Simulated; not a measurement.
**A run on GeSbTe3 that went wrong**

Someone meant to compute GeSbTe3 with PBEsol, plane waves and PAW and wrote this input.

```yaml
crystal:
  lattice:
    - [2.1034800504, 1.2144447733, 9.8714625907]
    - [-2.1034800504, 1.2144447733, 9.8714625907]
    - [0.0, -2.4288895466, 9.8714625907]
  atoms:
    - { symbol: Ge, position: [0.597823, 0.597823, 0.597823] }
    - { symbol: Sb, position: [0.3977, 0.3977, 0.3977] }
    - { symbol: Te, position: [0.99836, 0.99836, 0.99836] }
    - { symbol: Te, position: [0.792575, 0.792575, 0.792575] }
    - { symbol: Te, position: [0.213543, 0.213543, 0.213543] }
basis:
  ecutwfc: 420
kpoints:
  mp_grid: { grid: [12, 12, 12] }
hamiltonian:
  xc: pbesol
  hubbard: { sites: [{ species: Fe, l: d, u_eff: 4.0 }] }
scf:
  occupations: { method: gaussian, width: 0.1 }
output:
  forces: true
  stress: true
  eigenvalues: true
```

Command:

```bash
dft run input.yaml --threads 1 --pin off --max-ram 2560MiB --backend cpu --events-out ev --progress --plain --runs-dir out
```

Output, shortened:

```text
Error: inconsistent input (hamiltonian.hubbard.sites[].species, crystal.atoms): hamiltonian.hubbard: Fe is not a species of this cell
```

Task: What is the cause?
A. A functional's name that the program doesn't know
B. A Hubbard U on a species that isn't in the cell
C. Starting moments far too small
D. Fixed occupations on a metal
E. An atom listed twice

Result: B. The entry names no atom of the cell. The cure is the entry removed.

Fix:

```diff
 hamiltonian:
-  hubbard: { sites: [{ species: Fe, l: d, u_eff: 4.0 }] }
```

Result of the mended run: a pressure of -2.42 GPa, a largest force of 0.202 eV/Å, no gap.

The mended run took 84 s on 1 thread of Oxide Virtual Turin-like Processor (Zen 5) (shared host), peak memory 1.1 GiB.